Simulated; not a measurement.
Single points with PBE, PAW, spin-restricted, at the geometries given.

Problem. Rank them by pressure, from most stretched to most compressed.
A.
TiPbO3 (420 eV, 7×7×6 mesh on the cell that ran, as a rule the primitive one, fermi-dirac 0.1 eV)
```
Pb Ti O
1.0
     3.93492    0.00000    0.00000
     0.00000    3.93492    0.00000
     0.00000    0.00000    4.21375
Pb Ti O
1 1 3
Cartesian
  0.0000 0.0000 0.0000
  1.9675 1.9675 2.2754
  1.9675 1.9675 0.4972
  1.9675 0.0000 2.6167
  0.0000 1.9675 2.6167
```
B.
Cu (420 eV, 15×15×15 mesh on the cell that ran, as a rule the primitive one, fermi-dirac 0.1 eV)
```
Cu
1.0
     0.00000    1.87231    1.87231
     1.87231    0.00000    1.87231
     1.87231    1.87231    0.00000
Cu
1
Direct
  0.00000 0.00000 0.00000
```
C.
TiSb (420 eV, 8×8×4 mesh on the cell that ran, as a rule the primitive one, cold 0.0411 eV)
```
Ti Sb
1.0
     1.81131    3.13729    0.00000
    -1.81131    3.13729    0.00000
     0.00000    0.00000    7.08577
Ti Sb
2 2
Direct
  0.00000 0.00000 0.00000
  0.00000 0.00000 0.50000
  0.33330 0.33340 0.25000
  0.66660 0.66670 0.75000
```

Solution. B (-10.4 GPa), A (0.1 GPa), C (7.3 GPa).

Origins: TiPbO3, a database entry at a rescaled volume; Cu, a known structure type with other elements, at an estimated volume; TiSb, a known structure type with other elements, at an estimated volume. Caveats for one or more cells: many states at the Fermi level without spin polarisation, so a magnetic state may lie lower.

Timing: 3 timed runs behind this took 3.1 to 52 s of wall time each, on one thread (processor not recorded). The program was a development build.
